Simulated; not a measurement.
# Al2O3, space group C2/c: a relaxation of cell and ions

Program: the DFT code, driven from Python.

Script `vcrelax_al2o3.py`:
```python
"""Cell relaxation of Al2O3."""

import warnings

import dft as az
import numpy as np
from pymatgen.core import Structure

def edges_and_angles(cell):
    cell = np.asarray(cell)
    a, b, c = np.linalg.norm(cell, axis=1)
    cosines = cell[1] @ cell[2] / (b * c), cell[0] @ cell[2] / (a * c), cell[0] @ cell[1] / (a * b)
    return (a, b, c, *np.degrees(np.arccos(cosines)))


def main() -> None:
    warnings.simplefilter("ignore", az.DeckWarning)

    crystal = (
        az.Lattice.of([4.43348, -2.8699, 0.0], [4.43348, 2.8699, 0.0], [-2.18855, 0.0, 4.65786])
        .atom("Al", [0.07275, 0.25798, 0.58104])
        .atom("Al", [0.92725, 0.74202, 0.41896])
        .atom("Al", [0.25798, 0.07275, 0.08104])
        .atom("Al", [0.74202, 0.92725, 0.91896])
        .atom("O", [0.18062, 0.39269, 0.35495])
        .atom("O", [0.04264, 0.95736, 0.25])
        .atom("O", [0.60731, 0.81938, 0.14505])
        .atom("O", [0.81938, 0.60731, 0.64505])
        .atom("O", [0.95736, 0.04264, 0.75])
        .atom("O", [0.39269, 0.18062, 0.85495])
    )

    # only the volume may change
    job = (
        crystal.calculation()
        .functional("PBEsol", dispersion="d3bj")
        .basis(38 * az.Ry)
        .kpoints(density=2.8)
        .occupations("Fixed")
        .relax(fix_cell=["shape"])
    )
    steps = []


    def collect(event):
        if event["event"] == "relax_step":
            steps.append(event["data"])


    out = job.session().plan().execute(on_event=collect)
    data = out.report
    print("step   energy (eV)     max comp. (eV/A)   P (GPa)  SCF")
    for s in steps:
        print(f"{s['step']:4d} {s['lagrangian_ev']:15.5f} {s['allowed_force_max_ev_ang']:12.4f} {s['pressure_gpa']:10.3f} {s['n_scf']:5d}")

    first, last = steps[0], steps[-1]
    symbols = [site.symbol for site in out.lattice.sites]
    print(f"energy gained {first['lagrangian_ev'] - last['lagrangian_ev']:.4f} eV in {len(steps) - 1} steps")
    for label, vectors in (("before", first["cell_ang"]), ("after", out.lattice.cell_ang)):
        print(label, "a b c (A) {:.4f} {:.4f} {:.4f}  angles {:.2f} {:.2f} {:.2f}".format(*edges_and_angles(vectors)), f" V = {abs(np.linalg.det(vectors)):.3f} A^3")
    print("final stress xx yy zz (GPa, compression positive):", np.round(np.diag(data["stress_gpa"]), 3) + 0.0)

    print("atom   start x y z (A)              end x y z (A)")
    for symbol, a, b in zip(symbols, first["positions_ang"], last["positions_ang"]):
        print(f"{symbol:3s}", " ".join(f"{v:8.4f}" for v in a), "  ", " ".join(f"{v:8.4f}" for v in b))

    print("relaxed fractional positions")
    for site in out.lattice.sites:
        print(f"  {site.symbol:2s}", " ".join(f"{v % 1:8.5f}" for v in np.round(site.position_frac, 5)))

    for key in ("converged", "n_iterations", "n_electrons", "n_kpoints", "n_pw", "n_symmetry_ops", "free_energy_ev", "fermi_energy_ev"):
        print(f"{key:18s} {data[key]}")

    final = Structure(out.lattice.cell_ang, [s.symbol for s in out.lattice.sites], [s.position_frac for s in out.lattice.sites])
    # count neighbours out to a fixed multiple of the shortest distance
    for index, (site, neighbours) in enumerate(zip(final, final.get_all_neighbors(5.5))):
        first = min(n.nn_distance for n in neighbours)
        shell = [n for n in neighbours if n.nn_distance < 1.15 * first]
        mean = sum(n.nn_distance for n in shell) / len(shell)
        print(f"atom {index} {site.specie.symbol}: {len(shell)} neighbours within 1.15 of the shortest distance, mean {mean:.3f} A")


if __name__ == "__main__":
    main()
```

`python vcrelax_al2o3.py` gives:
```text
step   energy (eV)     max comp. (eV/A)   P (GPa)  SCF
   1     -5478.74121       0.0976     -4.538     7
   2     -5478.77712       0.0810     -2.711     6
   3     -5478.79465       0.0201      0.109     6
   4     -5478.79477       0.0103      0.017     5
   5     -5478.79471       0.0383     -0.077     7
   6     -5478.79492       0.0025      0.006     8
   7     -5478.79461       0.0025      0.012     4
energy gained 0.0534 eV in 6 steps
before a b c (A) 5.2813 5.2813 5.1464  angles 110.92 110.92 65.83  V = 118.530 A^3
after a b c (A) 5.2200 5.2200 5.0867  angles 110.92 110.92 65.83  V = 114.450 A^3
final stress xx yy zz (GPa, compression positive): [-1.12   0.495  0.662]
atom   start x y z (A)              end x y z (A)
Al    0.1946   0.5316   2.7064      0.1911   0.5247   2.6765
Al    6.4838  -0.5316   1.9515      6.4098  -0.5247   1.9273
Al    1.2889  -0.5316   0.3775      1.2727  -0.5247   0.3746
Al    5.3895   0.5316   4.2804      5.3282   0.5247   4.2292
O     1.7649   0.6086   1.6533      1.7598   0.5921   1.6466
O     3.8863   2.6252   1.1645      3.8412   2.5842   1.1509
O     6.0078   0.6086   0.6756      5.9226   0.5921   0.6553
O     4.9135  -0.6086   3.0046      4.8411  -0.5921   2.9572
O     2.7921  -2.6252   3.4934      2.7597  -2.5842   3.4528
O     0.6707  -0.6086   3.9822      0.6783  -0.5921   3.9485
relaxed fractional positions
  Al  0.07282  0.25779  0.58138
  Al  0.92718  0.74221  0.41862
  Al  0.25779  0.07282  0.08138
  Al  0.74221  0.92718  0.91862
  O   0.18471  0.39345  0.35767
  O   0.04448  0.95552  0.25000
  O   0.60655  0.81529  0.14233
  O   0.81529  0.60655  0.64233
  O   0.95552  0.04448  0.75000
  O   0.39345  0.18471  0.85767
converged          True
n_iterations       4
n_electrons        48.0
n_kpoints          24
n_pw               3059
n_symmetry_ops     4
free_energy_ev     -5478.79460622117
fermi_energy_ev    3.825374647799895
atom 0 Al: 5 neighbours within 1.15 of the shortest distance, mean 1.851 A
atom 1 Al: 5 neighbours within 1.15 of the shortest distance, mean 1.851 A
atom 2 Al: 5 neighbours within 1.15 of the shortest distance, mean 1.851 A
atom 3 Al: 5 neighbours within 1.15 of the shortest distance, mean 1.851 A
atom 4 O: 3 neighbours within 1.15 of the shortest distance, mean 1.801 A
atom 5 O: 4 neighbours within 1.15 of the shortest distance, mean 1.927 A
atom 6 O: 3 neighbours within 1.15 of the shortest distance, mean 1.801 A
atom 7 O: 3 neighbours within 1.15 of the shortest distance, mean 1.801 A
atom 8 O: 4 neighbours within 1.15 of the shortest distance, mean 1.927 A
atom 9 O: 3 neighbours within 1.15 of the shortest distance, mean 1.801 A
```

Absolute energies stand on the zero of these potentials, so only differences at equal settings mean something. A total without «per atom» is that of the cell as typed. Under fixed occupations the level called the Fermi level is the highest filled one on the SCF mesh; off the mesh a filled band can lie a little above it. Only differences from the Fermi energy are physical; the zero of the scale is a convention. Energies along a relaxation are free energies. Rows at an unchanged volume are solved on a plane-wave basis chosen afresh for that cell, so the energy jumps there and such rows are no steps of the walk. Edges and angles are those of the cell as typed, here a primitive one, not of the conventional cell. This cell is a computed structure, which may not be the phase found in nature. Wall time of the script: 35 s on 1 thread of Arm Neoverse V2 (shared host), peak memory 0.5 GiB.

(A comment or docstring line of the script was reworded after the run, the code is as it ran; lines on the test bed's own set-up are left out of the output.)
